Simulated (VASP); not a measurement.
**BiSe: single point with PBE**

Crystal: BiSe.

```
Bi Se
1.0
     0.00000    2.99500    2.99500
     2.99500    0.00000    2.99500
     2.99500    2.99500    0.00000
Bi Se
1 1
Direct
  0.00000 0.00000 0.00000
  0.50000 0.50000 0.50000
```

Measurements of this composition are mostly on another form, of space group No. 164.

```json
{"Program": "VASP 6.6.1", "Task": "single point", "Functional": "PBE", "Potentials or basis": "VASP PAW PBE potentials, release 64 (Bi_d, Se)", "Cutoff": "520 eV", "k mesh": "6 × 6 × 6", "Occupations": "gaussian, width 0.1 eV", "Spin": "no spin polarisation"}
```

```yaml
Pressure: 5.8 GPa
Band_gap_on_the_k_mesh: none (metal or under the smearing width)
```

Levels at points of the mesh, in eV from the Fermi level:
| k point | band 6 | band 7 | band 8 | band 9 | band 10 | band 11 | band 12 | band 13 | band 14 | band 15 |
| --- | --- | --- | --- | --- | --- | --- | --- | --- | --- | --- |
| (0.00, 0.00, 0.00) | -15.56 | -8.87 | -3.36 | -3.36 | -3.36 | 2.64 | 2.64 | 2.64 | 5.08 | 5.08 |
| (0.50, 0.00, 0.00) | -13.96 | -11.85 | -2.82 | -2.82 | -1.76 | -1.50 | -0.50 | -0.50 | 7.43 | 8.82 |
| (0.50, 0.50, 0.00) | -13.77 | -10.54 | -6.80 | -4.91 | -4.91 | 2.18 | 3.86 | 3.86 | 4.73 | 9.87 |

It took 6.5 s on 1 thread of Intel(R) Xeon(R) 6975P-C (Granite Rapids), on a shared host, peak memory 0.18 GiB.

Caveat: spin-orbit coupling is left out, which moves the levels of the heavy elements.
